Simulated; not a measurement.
# CdS (P6_3mc): band structure from a Python script

Does CdS (P6_3mc) have a gap, and where are its band edges? Aim: a band structure, for CdS (P6_3mc), run from a script.

Computed with an electronic-structure code through its Python package. Level of theory: DFT PBE, plane waves, PAW.

**Measured values to compare with.**

From “Isotope dependence of band-gap energy”, 2008, arxiv:0807.2152, for a bulk crystal of CdS: band gap 2.5809 ± 0.0002 eV.

How close the calculation comes is told below.

### 1 Starting point

The structure is hexagonal, space group P6_3mc (No. 186). The conventional cell has a = 4.150 Å, b = 4.150 Å, c = 6.737 Å, α = 90.00°, β = 90.00°, γ = 120.00°. Cd (site symmetry 3m) has 4 S at 2.53 to 2.54 Å as nearest neighbours. S (site symmetry 3m) has 4 Cd at 2.53 to 2.54 Å as nearest neighbours.

The script holds or builds the structure itself.

### 2 The code

Input file bands_cds.py:

```python
# -*- coding: utf-8 -*-
'''Band structure of CdS.'''

from pathlib import Path

import dft as az
from ase.data import atomic_numbers
import numpy as np
import spglib

vectors = np.array([
    [4.15, 0.0, 0.0],
    [-2.075, 3.59400543, 0.0],
    [0.0, 0.0, 6.737],
])
cell = (
    az.Lattice.of(vectors)
    .atom('Cd', (1 / 3, 2 / 3, 0.0))
    .atom('Cd', (2 / 3, 1 / 3, 0.5))
    .atom('S', (1 / 3, 2 / 3, 0.375))
    .atom('S', (2 / 3, 1 / 3, 0.875))
)

# high-symmetry points in fractions of the reciprocal vectors
path = [
    ('G', (0.0, 0.0, 0.0)),
    ('M', (0.5, 0.0, 0.0)),
    ('K', (0.33333, 0.33333, 0.0)),
    ('G', (0.0, 0.0, 0.0)),
    ('A', (0.0, 0.0, 0.5)),
    ('L', (0.5, 0.0, 0.5)),
    ('H', (0.33333, 0.33333, 0.5)),
]
setup = (
    cell.calculation()
    .occupations('Fixed')  # no smearing
    .kpoints(6, 6, 4)  # sampling of the Brillouin zone
    .band_structure([point for _, point in path], intervals=10)
    .scf(extra_bands=10)
    .density()  # keep the density on its grid
    .electron_localization_function()  # 1 for a lone pair or bond, 0.5 for a uniform gas
    .output_files(volumetric_format='npy')
)
def show(event):
    row = event['data']
    if event['event'] == 'scf_iter' and row.get('harris_foulkes_ev') is not None:
        print(f'  iteration {row["iter"]:3d}  Harris-Foulkes {row["harris_foulkes_ev"]:.5f} eV  residual {row["dr2_ev"]:.2e}')


result = setup.session().plan().execute(on_event=show)
data = result.report

print(f'free energy      {data["free_energy_ev"]:.5f} eV')
print(f'per atom         {data["free_energy_ev"] / len(result.lattice.sites):.5f} eV')
print(f'SCF iterations   {data["n_iterations"]}  (converged: {data["converged"]})')

spg_cell = (result.lattice.cell_ang, [s.position_frac for s in result.lattice.sites], [atomic_numbers[s.symbol] for s in result.lattice.sites])
# space group as spglib finds it
for tolerance in (1e-5, 1e-3, 1e-1):
    print(f'symprec {tolerance:g} A: {spglib.get_spacegroup(spg_cell, symprec=tolerance)}')
print('operations used by the run:', data['n_symmetry_ops'])

# ELF is 0.5 in a uniform gas and nears 1 where pairs localise
folder = Path(result.write_results('elf'))
elf = np.load(folder / 'elf.npy')
peak = np.unravel_index(elf.argmax(), elf.shape)
print(f'largest ELF {elf.max():.3f} at grid fractions', np.round(np.array(peak) / elf.shape, 3))
for level in (0.2, 0.5, 0.7, 0.8, 0.9):
    print(f'share of the cell with ELF over {level}: {np.mean(elf > level):.3f}')

bands = result.band_structure()
fermi = bands.fermi_energy_ev
print(f'zero of the bands: {fermi:.3f} eV, the Fermi level found on the SCF mesh')
levels = bands.channels[0].eigenvalues_ev - fermi
filled = round(data['n_electrons']) // 2
valence, conduction = levels[:, filled - 1], levels[:, filled]
print('k (fractions)              top valence  bottom conduction (eV)')
for k, lo, hi in zip(bands.kpoints_frac, valence, conduction):
    print(f'{k[0]:7.3f} {k[1]:7.3f} {k[2]:7.3f} {lo:12.3f} {hi:13.3f}')
print(f'on this path: least direct gap {np.min(conduction - valence):.3f} eV, least gap {conduction.min() - valence.max():.3f} eV')
```

### 3 The calls as engine input

The engine receives this input:

```yaml
crystal:
  lattice:
    - [4.15, 0.0, 0.0]
    - [-2.075, 3.59400543, 0.0]
    - [0.0, 0.0, 6.737]
  atoms:
    - { symbol: Cd, position: [0.3333333333333333, 0.6666666666666666, 0.0] }
    - { symbol: Cd, position: [0.6666666666666666, 0.3333333333333333, 0.5] }
    - { symbol: S, position: [0.3333333333333333, 0.6666666666666666, 0.375] }
    - { symbol: S, position: [0.6666666666666666, 0.3333333333333333, 0.875] }
kpoints:
  mp_grid:
    grid: [6, 6, 4]
  band_path:
    path:
      - [0.0, 0.0, 0.0]
      - [0.5, 0.0, 0.0]
      - [0.33333, 0.33333, 0.0]
      - [0.0, 0.0, 0.0]
      - [0.0, 0.0, 0.5]
      - [0.5, 0.0, 0.5]
      - [0.33333, 0.33333, 0.5]
    npoints: 10
scf:
  n_extra_bands: 10
  occupations:
    method: fixed
output:
  write_density: true
  volumetric_format: npy
  elf: true
```

### 4 Launch

The run is started by

```console
> python bands_cds.py
```

Standard output:

```text
DeckWarning: basis.ecutwfc = 420 eV, auto-derived from the records' recommended cutoffs: set by Cd (normal level)
  iteration   1  Harris-Foulkes -18315.63480 eV  residual 4.02e-04
  iteration   2  Harris-Foulkes -18315.63625 eV  residual 1.09e-04
  iteration   3  Harris-Foulkes -18315.63630 eV  residual 1.24e-05
  iteration   4  Harris-Foulkes -18315.63637 eV  residual 1.37e-06
  iteration   5  Harris-Foulkes -18315.63637 eV  residual 9.36e-08
  iteration   6  Harris-Foulkes -18315.63637 eV  residual 8.65e-09
free energy      -18315.63637 eV
per atom         -4578.90909 eV
SCF iterations   6  (converged: True)
symprec 1e-05 A: P6_3mc (186)
symprec 0.001 A: P6_3mc (186)
symprec 0.1 A: P6_3mc (186)
operations used by the run: 12
largest ELF 0.920 at grid fractions [0.333 0.667 0.   ]
share of the cell with ELF over 0.2: 0.445
share of the cell with ELF over 0.5: 0.222
share of the cell with ELF over 0.7: 0.133
share of the cell with ELF over 0.8: 0.076
share of the cell with ELF over 0.9: 0.000
zero of the bands: 6.733 eV, the Fermi level found on the SCF mesh
k (fractions)              top valence  bottom conduction (eV)
  0.000   0.000   0.000        0.000         1.196
  0.050  -0.000   0.000       -0.017         1.384
  0.100  -0.000   0.000       -0.068         1.769
  0.150   0.000   0.000       -0.149         2.193
  0.200  -0.000   0.000       -0.251         2.601
  0.250  -0.000   0.000       -0.364         2.966
  0.300   0.000   0.000       -0.477         3.264
  0.350  -0.000   0.000       -0.578         3.480
  0.400  -0.000   0.000       -0.657         3.614
  0.450  -0.000   0.000       -0.708         3.682
  0.500  -0.000   0.000       -0.725         3.703
  0.483   0.033   0.000       -0.749         3.734
  0.467   0.067   0.000       -0.818         3.823
  0.450   0.100   0.000       -0.922         3.959
  0.433   0.133   0.000       -1.047         4.126
  0.417   0.167   0.000       -1.179         4.307
  0.400   0.200   0.000       -1.305         4.483
  0.383   0.233   0.000       -1.417         4.625
  0.367   0.267   0.000       -1.509         4.675
  0.350   0.300   0.000       -1.569         4.663
  0.333   0.333   0.000       -1.589         4.654
  0.300   0.300   0.000       -1.524         4.699
  0.267   0.267   0.000       -1.339         4.581
  0.233   0.233   0.000       -1.082         4.238
  0.200   0.200   0.000       -0.835         3.837
  0.167   0.167   0.000       -0.609         3.387
  0.133   0.133   0.000       -0.414         2.905
  0.100   0.100   0.000       -0.237         2.406
  0.067   0.067   0.000       -0.102         1.903
  0.033   0.033   0.000       -0.024         1.437
  0.000   0.000   0.000        0.000         1.196
  0.000   0.000   0.050       -0.005         1.259
  0.000   0.000   0.100       -0.020         1.420
  0.000   0.000   0.150       -0.044         1.629
  0.000   0.000   0.200       -0.077         1.855
  0.000   0.000   0.250       -0.118         2.080
  0.000   0.000   0.300       -0.165         2.292
  0.000   0.000   0.350       -0.217         2.481
  0.000   0.000   0.400       -0.273         2.639
  0.000   0.000   0.450       -0.332         2.759
  0.000   0.000   0.500       -0.391         2.841
  0.050  -0.000   0.500       -0.417         2.938
  0.100  -0.000   0.500       -0.490         3.186
  0.150   0.000   0.500       -0.600         3.484
  0.200  -0.000   0.500       -0.735         3.721
  0.250  -0.000   0.500       -0.879         3.811
  0.300   0.000   0.500       -1.018         3.767
  0.350  -0.000   0.500       -1.141         3.667
  0.400  -0.000   0.500       -1.236         3.570
  0.450  -0.000   0.500       -1.296         3.503
  0.500  -0.000   0.500       -1.308         3.480
  0.483   0.033   0.500       -1.257         3.508
  0.467   0.067   0.500       -1.220         3.590
  0.450   0.100   0.500       -1.192         3.712
  0.433   0.133   0.500       -1.170         3.857
  0.417   0.167   0.500       -1.152         4.006
  0.400   0.200   0.500       -1.136         4.142
  0.383   0.233   0.500       -1.122         4.252
  0.367   0.267   0.500       -1.111         4.330
  0.350   0.300   0.500       -1.104         4.374
  0.333   0.333   0.500       -1.102         4.388
on this path: least direct gap 1.196 eV, least gap 1.196 eV
```

(Warnings from the package without file and line.)

It took 16 s on 1 thread of Arm Neoverse V1, shared host; peak memory 0.45 GiB.

### 5 The run's own record

The report of the run holds:

| item | value |
| --- | --- |
| SCF cycles in all | 6 |
| k-points solved | 21 |
| plane waves | 1973 |
| bands | 36 |
| valence electrons | 52 |
| free energy (eV) | -18315.63637 |
| Fermi level (eV) | 6.733 |
| lowest empty less highest filled level on the mesh, by band count (eV) | 1.196 |

### 6 Bands along the path

The run's results hold a band table, bands.tsv.

bands.tsv at the labelled points (eV, zero at the valence-band top; the bands nearest the gap):

| point | band 23 | band 24 | band 25 | band 26 | band 27 | band 28 | band 29 | band 30 |
| --- | --- | --- | --- | --- | --- | --- | --- | --- |
| Γ | -0.76 | -0.04 | 0.00 | 0.00 | 1.20 | 2.79 | 6.46 | 6.46 |
| M | -2.61 | -1.84 | -1.28 | -0.73 | 3.70 | 3.89 | 5.11 | 6.37 |
| K | -3.04 | -1.83 | -1.83 | -1.59 | 4.65 | 5.07 | 5.07 | 7.14 |
| Γ | -0.76 | -0.04 | 0.00 | 0.00 | 1.20 | 2.79 | 6.46 | 6.46 |
| A | -0.39 | -0.39 | -0.39 | -0.39 | 2.84 | 2.84 | 6.17 | 6.17 |
| L | -1.32 | -1.32 | -1.31 | -1.31 | 3.48 | 3.48 | 5.39 | 5.39 |
| H | -2.37 | -2.37 | -1.10 | -1.10 | 4.39 | 4.39 | 6.09 | 6.09 |

Highest filled and lowest empty level along the path:

```
distance (1/Å)  highest filled (eV)  lowest empty (eV)
          0.00                 0.00               1.20
          0.35                -0.25               2.60
          0.70                -0.66               3.61
          0.98                -0.82               3.82
          1.18                -1.30               4.48
          1.38                -1.59               4.65
          1.78                -0.84               3.84
          2.19                -0.10               1.90
          2.48                -0.02               1.42
          2.67                -0.16               2.29
          2.85                -0.39               2.84
          3.20                -0.74               3.72
          3.55                -1.24               3.57
          3.83                -1.22               3.59
          4.03                -1.14               4.14
          4.23                -1.10               4.39
```

### 7 Density on the grid

Density in a lattice plane of the grid's cell (edges 4.15 and 6.74 Å, at 0.333 of the third edge), which holds Cd and S.

Values in e/Å³, 12 rows by 8 columns:
```
 0.21  0.14  0.15  0.30  0.97  0.74  1.01  0.71
 0.15  0.06  0.08  0.25  0.91  0.76  0.99  0.65
 0.07  0.03  0.04  0.12  0.42  0.84  0.73  0.29
 0.05  0.02  0.03  0.07  0.23  0.47  0.39  0.16
 0.09  0.05  0.05  0.14  1.20  6.33  4.37  0.53
 0.17  0.13  0.13  0.26  4.02 23.05 15.95  1.45
 0.21  0.24  0.23  0.23  1.21  6.33  4.37  0.56
 0.15  0.21  0.20  0.14  0.16  0.32  0.27  0.14
 0.07  0.11  0.10  0.06  0.04  0.04  0.04  0.05
 0.05  0.07  0.06  0.04  0.03  0.03  0.03  0.03
 0.09  0.12  0.11  0.08  0.09  0.13  0.12  0.08
 0.17  0.21  0.19  0.19  0.41  0.71  0.63  0.31
```
Columns run along the first of these edges and rows up along the second, over one cell in 8 and 12 even steps from the bottom left corner. Atoms in the plane (fractional): Cd at (0.67, 0.50), S at (0.67, 0.87).

ELF in the same plane.

Values, 12 rows by 8 columns:
```
0.36 0.13 0.15 0.60 0.85 0.25 0.53 0.85
0.46 0.10 0.15 0.66 0.82 0.29 0.52 0.82
0.27 0.04 0.07 0.44 0.76 0.86 0.85 0.69
0.08 0.02 0.03 0.12 0.20 0.20 0.20 0.18
0.12 0.11 0.11 0.14 0.32 0.52 0.47 0.24
0.18 0.44 0.36 0.15 0.45 0.87 0.73 0.32
0.36 0.68 0.63 0.21 0.29 0.52 0.47 0.20
0.46 0.66 0.63 0.32 0.15 0.21 0.19 0.16
0.27 0.44 0.40 0.19 0.07 0.06 0.06 0.09
0.08 0.13 0.12 0.06 0.03 0.03 0.03 0.03
0.12 0.16 0.15 0.12 0.30 0.47 0.44 0.22
0.18 0.17 0.16 0.30 0.77 0.82 0.83 0.67
```
Columns run along the first of these edges and rows up along the second, over one cell in 8 and 12 even steps from the bottom left corner. Atoms in the plane (fractional): Cd at (0.67, 0.50), S at (0.67, 0.87).

Both are smooth fields of the valence electrons: close to the nuclei they are not physical.

The highest ELF values outside the cores: 0.88 in the shell around S, 0.8 Å from S.

### 8 Outcome

```
                       quantity                                value
                    free energy  -18315.6364 eV (-4578.9091 eV/atom)
                gap on the path                      1.20 eV, direct
valence top / conduction bottom                          at Γ / at Γ
  highest ELF outside the cores          0.88, in the shell around S
```

In words: Along this path the gap is 1.20 eV and direct, from the valence top at Γ to the conduction bottom at Γ. Measured gap of CdS: 2.5809 eV (quoted in “Isotope dependence of band-gap energy”, 2008, arxiv:0807.2152). This calculation gives 1.20 eV (-53.7 %). So large a miss can be the level of theory's own, or it may mean another phase, state or a wrong row. 2 values of this kind are on record in papers (2.44 to 2.5809 eV); this one was drawn at random among those near their median, those with a stated uncertainty first. Semilocal functionals underestimate gaps, which is the main cause of such a shortfall; excitons and temperature, left out, lower measured gaps and so can't explain it. Reading the output:
- No functional is typed, so the default, PBE, holds.
- The fields are valence quantities on the plane-wave grid; their values near the nuclei depend on the potentials.
- Levels are Kohn-Sham eigenvalues on this mesh, without spin-orbit coupling.
